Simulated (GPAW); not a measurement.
# WC (Qusongite) (P-6m2) in GPAW: notebook

Aim: see how the results for WC (Qusongite) move with the level of theory and the settings. Levels: PBEsol+D3(BJ)+ATM, PBEsol+D4. Tasks: relaxation of cell and atoms.

Program: GPAW 26.7.0. These are calculated values, not measurements. Logs are shortened: lines on timing, memory, paths and dates and some standing lists are left out, and cuts for length are marked. The log counts tension as positive stress, the text compression.

## Step 1: The structure

It takes space group P-6m2 (No. 187, hexagonal). Conventional cell: a = 2.907 Å, b = 2.907 Å, c = 2.837 Å, α = 90.00°, β = 90.00°, γ = 120.00°. Around W (site symmetry -6m2) lie 6 C at 2.20 Å. C (site symmetry -6m2) has 6 W at 2.20 Å as nearest neighbours.

## Step 2: Relaxation of cell and atoms, PBEsol+D3(BJ)+ATM

Input file run.py:

```python
from ase import Atoms
from ase.calculators.mixing import SumCalculator
from ase.filters import FrechetCellFilter
from ase.io import write
from ase.optimize import BFGS
from dftd3.ase import DFTD3
from gpaw import GPAW, PW, setup_paths

setup_paths.insert(0, '.')

atoms = Atoms(['W', 'C'],
              cell=[[2.9065, 0.0, 0.0],
                    [-1.45325, 2.5171028361, 0.0],
                    [0.0, 0.0, 2.8366]],
              scaled_positions=[[0.0, 0.0, 0.0],
                                [0.6666666667, 0.3333333333, 0.5]],
              pbc=True)

calc = GPAW(mode=PW(800),
            xc='PBEsol',
            kpts={'size': (9, 9, 8), 'gamma': True},
            occupations={'name': 'fermi-dirac', 'width': 0.05},
            nbands=19,
            convergence={'density': 1e-05, 'forces': 0.0001},
            maxiter=150,
            txt='gpaw.txt')
atoms.calc = SumCalculator([calc, DFTD3(damping='d3bj', params_tweaks=dict(method='pbesol', atm=True))])
opt = BFGS(FrechetCellFilter(atoms), trajectory='relax.traj', logfile='-')
done = opt.run(fmax=0.02, steps=60)
calc.write('gs.gpw')
write('result.traj', atoms)
print('Converged:', done)
print('Cell:', atoms.cell.cellpar().round(4))
print('Volume:', round(atoms.get_volume(), 4))
print(atoms.get_scaled_positions().round(5))
```

Potentials or basis: PAW data sets generated in the run's folder for this functional, pw.

Started as:

```sh
> gpaw-setup -f PBEsol C W
> OMP_NUM_THREADS=1 python run.py
```

gpaw.txt:

```text
__  _  _
 | _ |_)|_||  |
 |__||  | ||/\| - 26.7.0

Input parameters:
  mode=PW(ecut=800.0),
  convergence={'density': 1e-05, 'forces': 0.0001},
  kpts=MonkhorstPack(size=(9, 9, 8), gamma=True),
  maxiter=150,
  nbands=19,
  occupations=Occupations(name='fermi-dirac', width=0.05),
  xc=XC(name='PBEsol')

Diagonalizing LCAO Hamiltonian
Converting LCAO to pw mode

           C

       W

Atoms  # Å, Bohr magnetons
|   | symbol |        x |        y |        z |    initial magnetic moments |
|---|--------|----------|----------|----------|-----------------------------|
| 0 |      W | 0.000000 | 0.000000 | 0.000000 | ( 0.0000,  0.0000,  0.0000) |
| 1 |      C | 1.453250 | 0.839034 | 1.418300 | ( 0.0000,  0.0000,  0.0000) |

Unit cell  # Å
| periodic |         x |        y |        z |  lengths |     angles |
|----------|-----------|----------|----------|----------|------------|
|      yes |  2.906500 | 0.000000 | 0.000000 | 2.906500 |  90.000000 |
|      yes | -1.453250 | 2.517103 | 0.000000 | 2.906500 |  90.000000 |
|      yes |  0.000000 | 0.000000 | 2.836600 | 2.836600 | 120.000000 |

Number of symmetries: 12
Symmetry operations  # r_c * U_cc + t_c -> r_c
|    | kind |            matrix            |
|----|------|------------------------------|
|  0 |  σ   |  1, 1, 0,  0,-1, 0,  0, 0, 1 |
|  1 |  C2  |  1, 1, 0,  0,-1, 0,  0, 0,-1 |
|  2 |  E   |  1, 0, 0,  0, 1, 0,  0, 0, 1 |
|  3 |  σ   |  1, 0, 0,  0, 1, 0,  0, 0,-1 |
|  4 |  C3  |  0, 1, 0, -1,-1, 0,  0, 0, 1 |
|  5 |  S3  |  0, 1, 0, -1,-1, 0,  0, 0,-1 |
|  6 |  σ   |  0,-1, 0, -1, 0, 0,  0, 0, 1 |
|  7 |  C2  |  0,-1, 0, -1, 0, 0,  0, 0,-1 |
|  8 |  σ   | -1, 0, 0,  1, 1, 0,  0, 0, 1 |
|  9 |  C2  | -1, 0, 0,  1, 1, 0,  0, 0,-1 |
| 10 |  C3  | -1,-1, 0,  1, 0, 0,  0, 0, 1 |
| 11 |  S3  | -1,-1, 0,  1, 0, 0,  0, 0,-1 |
[... 134 lines left out ...]
SCF iterations
|iter     | |      energy | eigst |  dens |force |
|---------|-|-------------|-------|-------|------|
|iter:   1| |  -24.025535 | -0.13 |       |      |
|iter:   2| |  -23.571929 | -2.68 | -0.94 |      |
|iter:   3| |  -22.549405 | -1.72 | -1.00 |      |
|iter:   4| |  -22.552266 | -3.58 | -1.71 |      |
|iter:   5| |  -22.557221c| -3.72 | -1.95 |      |
|iter:   6| |  -22.557178c| -5.61 | -3.06 |      |
|iter:   7| |  -22.557180c| -7.01 | -3.65 |      |
|iter:   8| |  -22.557179c| -8.37c| -4.30 |      |
|iter:   9| |  -22.557179c| -8.43c| -4.98 |      |
|iter:  10| |  -22.557179c| -9.44c| -5.91c|      |
|iter:  11| |  -22.557179c|-10.42c| -6.71c|-16.08c|

Converged in 11 steps
Energy contributions relative to reference atoms: (reference = -439665.733139)

Energy contributions:
  Kinetic:          14.461753
  Coulomb:         -16.346755
  Zero:              0.018511
  External:          0.000000
  Xc:              -20.689071
  Entropy:          -0.003233
  Spinorbit:         0.000000
  ----------------------------
  Free energy:     -22.558796
  Extrapolated:    -22.557179

dipole moment: (-4.692233, -9.822853, -10.591948)  # |e|*Ang

Fermi level: 13.992
Eigenvalues  # (at kpt = [0.000, 0.000, 0.000])
| band index |      eig [eV] | occ [0-2] |
|------------|---------------|-----------|
|          0 |       -59.738 |     2.000 |
|          1 |       -23.989 |     2.000 |
|          2 |       -23.873 |     2.000 |
|          3 |       -23.873 |     2.000 |
|          4 |        -0.408 |     2.000 |
|          5 |         9.679 |     2.000 |
[... 8 lines left out ...]
|         14 |        28.327 |     0.000 |
|         15 |        30.753 |     0.000 |
|        ... |               |           |
|         18 |        37.950 |     0.000 |

No gap
No difference between direct/indirect transitions

Stress tensor  # eV/Ang^3
|        x |        y |        z |
|----------|----------|----------|
| 0.021768 | 0.000000 | 0.000000 |
| 0.000000 | 0.021768 | 0.000000 |
| 0.000000 | 0.000000 | 0.029893 |

Forces  # eV/Ang
|       x |       y |       z |
|---------|---------|---------|
| 0.00000 | 0.00000 | 0.00000 |  # W    0
| 0.00000 | 0.00000 | 0.00000 |  # C    1

Interpolating wave functions to new cell

           C

       W

Atoms  # Å, Bohr magnetons
|   | symbol |        x |         y |         z |    initial magnetic moments |
|---|--------|----------|-----------|-----------|-----------------------------|
| 0 |      W | 0.000000 | -0.000000 | -0.000000 | ( 0.0000,  0.0000,  0.0000) |
| 1 |      C | 1.447225 |  0.835556 |  1.411493 | ( 0.0000,  0.0000,  0.0000) |

Unit cell  # Å
| periodic |         x |         y |        z |  lengths |     angles |
|----------|-----------|-----------|----------|----------|------------|
|      yes |  2.894450 | -0.000000 | 0.000000 | 2.894450 |  90.000000 |
|      yes | -1.447225 |  2.506667 | 0.000000 | 2.894450 |  90.000000 |
|      yes |  0.000000 |  0.000000 | 2.822986 | 2.822986 | 120.000000 |

Number of symmetries: 12
Symmetry operations  # r_c * U_cc + t_c -> r_c
|    | kind |            matrix            |
|----|------|------------------------------|
|  0 |  σ   |  1, 1, 0,  0,-1, 0,  0, 0, 1 |
|  1 |  C2  |  1, 1, 0,  0,-1, 0,  0, 0,-1 |
|  2 |  E   |  1, 0, 0,  0, 1, 0,  0, 0, 1 |
|  3 |  σ   |  1, 0, 0,  0, 1, 0,  0, 0,-1 |
|  4 |  C3  |  0, 1, 0, -1,-1, 0,  0, 0, 1 |
|  5 |  S3  |  0, 1, 0, -1,-1, 0,  0, 0,-1 |
|  6 |  σ   |  0,-1, 0, -1, 0, 0,  0, 0, 1 |
|  7 |  C2  |  0,-1, 0, -1, 0, 0,  0, 0,-1 |
|  8 |  σ   | -1, 0, 0,  1, 1, 0,  0, 0, 1 |
|  9 |  C2  | -1, 0, 0,  1, 1, 0,  0, 0,-1 |
| 10 |  C3  | -1,-1, 0,  1, 0, 0,  0, 0, 1 |
| 11 |  S3  | -1,-1, 0,  1, 0, 0,  0, 0,-1 |
[... 187 lines left out ...]
No gap
No difference between direct/indirect transitions

Stress tensor  # eV/Ang^3
|         x |         y |         z |
|-----------|-----------|-----------|
| -0.009028 | -0.000000 |  0.000000 |
| -0.000000 | -0.009028 |  0.000000 |
|  0.000000 |  0.000000 | -0.008408 |

Forces  # eV/Ang
|        x |       y |       z |
|----------|---------|---------|
| -0.00000 | 0.00000 | 0.00000 |  # W    0
| -0.00000 | 0.00000 | 0.00000 |  # C    1

Interpolating wave functions to new cell

           C

       W

Atoms  # Å, Bohr magnetons
|   | symbol |        x |         y |        z |    initial magnetic moments |
|---|--------|----------|-----------|----------|-----------------------------|
| 0 |      W | 0.000000 | -0.000000 | 0.000000 | ( 0.0000,  0.0000,  0.0000) |
| 1 |      C | 1.442291 |  0.832707 | 1.406432 | ( 0.0000,  0.0000,  0.0000) |

Unit cell  # Å
| periodic |         x |         y |         z |  lengths |     angles |
|----------|-----------|-----------|-----------|----------|------------|
|      yes |  2.884583 | -0.000000 |  0.000000 | 2.884583 |  90.000000 |
|      yes | -1.442291 |  2.498122 | -0.000000 | 2.884583 |  90.000000 |
|      yes |  0.000000 |  0.000000 |  2.812864 | 2.812864 | 120.000000 |

Number of symmetries: 12
Symmetry operations  # r_c * U_cc + t_c -> r_c
|    | kind |            matrix            |
|----|------|------------------------------|
|  0 |  σ   |  1, 1, 0,  0,-1, 0,  0, 0, 1 |
|  1 |  C2  |  1, 1, 0,  0,-1, 0,  0, 0,-1 |
|  2 |  E   |  1, 0, 0,  0, 1, 0,  0, 0, 1 |
|  3 |  σ   |  1, 0, 0,  0, 1, 0,  0, 0,-1 |
|  4 |  C3  |  0, 1, 0, -1,-1, 0,  0, 0, 1 |
|  5 |  S3  |  0, 1, 0, -1,-1, 0,  0, 0,-1 |
|  6 |  σ   |  0,-1, 0, -1, 0, 0,  0, 0, 1 |
|  7 |  C2  |  0,-1, 0, -1, 0, 0,  0, 0,-1 |
|  8 |  σ   | -1, 0, 0,  1, 1, 0,  0, 0, 1 |
|  9 |  C2  | -1, 0, 0,  1, 1, 0,  0, 0,-1 |
| 10 |  C3  | -1,-1, 0,  1, 0, 0,  0, 0, 1 |
| 11 |  S3  | -1,-1, 0,  1, 0, 0,  0, 0,-1 |
[... 186 lines left out ...]
No gap
No difference between direct/indirect transitions

Stress tensor  # eV/Ang^3
|         x |         y |         z |
|-----------|-----------|-----------|
| -0.035193 | -0.000000 |  0.000000 |
| -0.000000 | -0.035193 |  0.000000 |
|  0.000000 |  0.000000 | -0.039168 |

Forces  # eV/Ang
|       x |       y |       z |
|---------|---------|---------|
| 0.00000 | 0.00000 | 0.00000 |  # W    0
| 0.00000 | 0.00000 | 0.00000 |  # C    1

Interpolating wave functions to new cell

           C

       W

Atoms  # Å, Bohr magnetons
|   | symbol |        x |         y |        z |    initial magnetic moments |
|---|--------|----------|-----------|----------|-----------------------------|
| 0 |      W | 0.000000 | -0.000000 | 0.000000 | ( 0.0000,  0.0000,  0.0000) |
| 1 |      C | 1.442283 |  0.832703 | 1.406749 | ( 0.0000,  0.0000,  0.0000) |

Unit cell  # Å
| periodic |         x |         y |         z |  lengths |     angles |
|----------|-----------|-----------|-----------|----------|------------|
|      yes |  2.884567 | -0.000000 |  0.000000 | 2.884567 |  90.000000 |
|      yes | -1.442283 |  2.498108 | -0.000000 | 2.884567 |  90.000000 |
|      yes |  0.000000 |  0.000000 |  2.813499 | 2.813499 | 120.000000 |

Number of symmetries: 12
Symmetry operations  # r_c * U_cc + t_c -> r_c
|    | kind |            matrix            |
|----|------|------------------------------|
|  0 |  σ   |  1, 1, 0,  0,-1, 0,  0, 0, 1 |
|  1 |  C2  |  1, 1, 0,  0,-1, 0,  0, 0,-1 |
|  2 |  E   |  1, 0, 0,  0, 1, 0,  0, 0, 1 |
|  3 |  σ   |  1, 0, 0,  0, 1, 0,  0, 0,-1 |
|  4 |  C3  |  0, 1, 0, -1,-1, 0,  0, 0, 1 |
|  5 |  S3  |  0, 1, 0, -1,-1, 0,  0, 0,-1 |
|  6 |  σ   |  0,-1, 0, -1, 0, 0,  0, 0, 1 |
|  7 |  C2  |  0,-1, 0, -1, 0, 0,  0, 0,-1 |
|  8 |  σ   | -1, 0, 0,  1, 1, 0,  0, 0, 1 |
|  9 |  C2  | -1, 0, 0,  1, 1, 0,  0, 0,-1 |
| 10 |  C3  | -1,-1, 0,  1, 0, 0,  0, 0, 1 |
| 11 |  S3  | -1,-1, 0,  1, 0, 0,  0, 0,-1 |
[... 126 lines left out ...]
convergence criteria:
- Maximum integral of absolute [dens]ity change: 1e-05 electrons / valence electron
- Maximum change in the atomic [forces] across last 2 cycles: 0.0001 eV/Ang OR
Maximum error relative to the maximum force is below inf
- Maximum [total energy] change in last 3 cyles: 0.0005 eV / valence electron
- Maximum integral of absolute [eigenst]ate change: 4e-08 eV^2 / valence electron
maximum number of iterations: 150

SCF iterations
|iter     | |      energy | eigst |  dens |force |
|---------|-|-------------|-------|-------|------|
|iter:   1| |  -22.554064 | -4.68 |       |      |
|iter:   2| |  -22.554063 | -7.94c| -3.88 |      |
|iter:   3| |  -22.554057c| -7.32 | -3.93 |      |
|iter:   4| |  -22.554056c| -8.35c| -4.55 |      |
|iter:   5| |  -22.554056c| -8.56c| -5.13c|      |
|iter:   6| |  -22.554056c| -9.07c| -5.53c|-16.08c|

Converged in 6 steps
Energy contributions relative to reference atoms: (reference = -439665.733139)

Energy contributions:
  Kinetic:          19.971696
  Coulomb:         -20.965669
  Zero:              0.016404
  External:          0.000000
  Xc:              -21.574874
  Entropy:          -0.003227
  Spinorbit:         0.000000
  ----------------------------
  Free energy:     -22.555669
  Extrapolated:    -22.554056
[... 26 lines left out ...]
No gap
No difference between direct/indirect transitions

Stress tensor  # eV/Ang^3
|         x |         y |         z |
|-----------|-----------|-----------|
| -0.034951 | -0.000000 |  0.000000 |
| -0.000000 | -0.034951 |  0.000000 |
|  0.000000 |  0.000000 | -0.037757 |

Forces  # eV/Ang
|        x |        y |       z |
|----------|----------|---------|
| -0.00000 | -0.00000 | 0.00000 |  # W    0
|  0.00000 |  0.00000 | 0.00000 |  # C    1

# Writing to gs.gpw (mode='')
```

Run time: 67 s. Hardware: 1 thread of Arm Neoverse V1, shared host; peak memory 0.25 GiB.

What came out:

| Item | Value |
| --- | --- |
| Free energy | -23.3740 eV |
| Relaxed volume | 10.14 Å³/atom |
| Relaxed cell | a = 2.885 Å, b = 2.885 Å, c = 2.813 Å, α = 90.00°, β = 90.00°, γ = 120.00° |
| Space group after relaxing (to 0.05 Å) | P-6m2 (No. 187) |
| Energy gained by relaxing | 6.9 meV/atom |
| Ionic steps | 4 |
| Pressure after relaxing | 0.0 GPa |
| Band gap on the k mesh | none (metal or under the smearing width) |
| Dispersion energy per atom | -0.409 eV |

Stress tensor (GPa, compression positive):
```
-0.12  0.00  0.00
 0.00 -0.12  0.00
 0.00  0.00  0.22
```

Step by step:
| step | energy change (eV) | largest force (eV/Å) | pressure (GPa) | volume (Å³) |
| --- | --- | --- | --- | --- |
| 1 | 0.0000 | 0.0000 | -9.45 | 20.75 |
| 2 | -0.0113 | 0.0000 | -4.24 | 20.48 |
| 3 | -0.0137 | 0.0000 | 0.10 | 20.27 |
| 4 | -0.0137 | 0.0000 | 0.00 | 20.27 |

Final structure:
```cif
data_structure
_symmetry_space_group_name_H-M 'P 1'
_symmetry_Int_Tables_number 1
_cell_length_a 2.8846
_cell_length_b 2.8846
_cell_length_c 2.8135
_cell_angle_alpha 90.000
_cell_angle_beta 90.000
_cell_angle_gamma 120.000
_cell_volume 20.27
loop_
_atom_site_label
_atom_site_type_symbol
_atom_site_fract_x
_atom_site_fract_y
_atom_site_fract_z
_atom_site_occupancy
W1 W 0.00000 0.00000 0.00000 1
C1 C 0.66667 0.33333 0.50000 1
```

Caveat: the real-space grid changes only in steps as the cell moves; pairwise dispersion overbinds metals, which lowers pressure and volume. Spin-orbit coupling is left out, which matters for the levels of W.

## Step 3: Relaxation of cell and atoms, PBEsol+D4

Changes to run.py since step 2:

```diff
@@ -5,3 +5,3 @@
 from ase.optimize import BFGS
-from dftd3.ase import DFTD3
+from dftd4.ase import DFTD4
 from gpaw import GPAW, PW, setup_paths
@@ -26,3 +26,3 @@
             txt='gpaw.txt')
-atoms.calc = SumCalculator([calc, DFTD3(damping='d3bj', params_tweaks=dict(method='pbesol', atm=True))])
+atoms.calc = SumCalculator([calc, DFTD4(method='pbesol')])
 opt = BFGS(FrechetCellFilter(atoms), trajectory='relax.traj', logfile='-')
```

Potentials or basis: PAW data sets generated in the run's folder for this functional, pw.

Started as:

```sh
> gpaw-setup -f PBEsol C W
> OMP_NUM_THREADS=1 python run.py
```

Run time: 99 s. Hardware: 1 thread of Arm Neoverse V1, shared host; peak memory 0.26 GiB.

Results (log left out):

* Free energy: -23.1337 eV
* Relaxed volume: 10.17 Å³/atom
* Relaxed cell: a = 2.888 Å, b = 2.888 Å, c = 2.816 Å, α = 90.00°, β = 90.00°, γ = 120.00°
* Space group after relaxing (to 0.05 Å): P-6m2 (No. 187)
* Energy gained by relaxing: 4.8 meV/atom
* Ionic steps: 3
* Pressure after relaxing: 0.1 GPa
* Band gap on the k mesh: none (metal or under the smearing width)
* Dispersion energy per atom: -0.288 eV

Stress tensor (GPa, compression positive):
```
-0.06  0.00  0.00
 0.00 -0.06  0.00
 0.00  0.00  0.31
```

Step by step:
| step | energy change (eV) | largest force (eV/Å) | pressure (GPa) | volume (Å³) |
| --- | --- | --- | --- | --- |
| 1 | 0.0000 | 0.0000 | -7.92 | 20.75 |
| 2 | -0.0079 | 0.0000 | -3.55 | 20.53 |
| 3 | -0.0096 | 0.0000 | 0.06 | 20.35 |

Final structure:
```xyz
2
Lattice="2.8884 0.0000 0.0000 -1.4442 2.5014 0.0000 0.0000 0.0000 2.8162" Properties=species:S:1:pos:R:3 pbc="T T T"
W     0.0000    0.0000    0.0000
C     1.4442    0.8338    1.4081
```

Levels at points of the mesh, in eV from the Fermi level:
```tsv
k point	band 5	band 6	band 7	band 8	band 9	band 10	band 11	band 12	band 13	band 14
(0.00, 0.00, 0.00)	-14.55	-4.43	-3.41	-3.41	0.12	3.31	3.31	5.76	5.76	6.55
(0.00, 0.00, 0.50)	-10.40	-8.75	-2.07	-2.07	-0.61	-0.61	3.78	4.57	4.57	10.16
```

Caveat: the real-space grid changes only in steps as the cell moves; pairwise dispersion overbinds metals, which lowers pressure and volume. The run has no spin-orbit coupling, so splittings on W are missing.
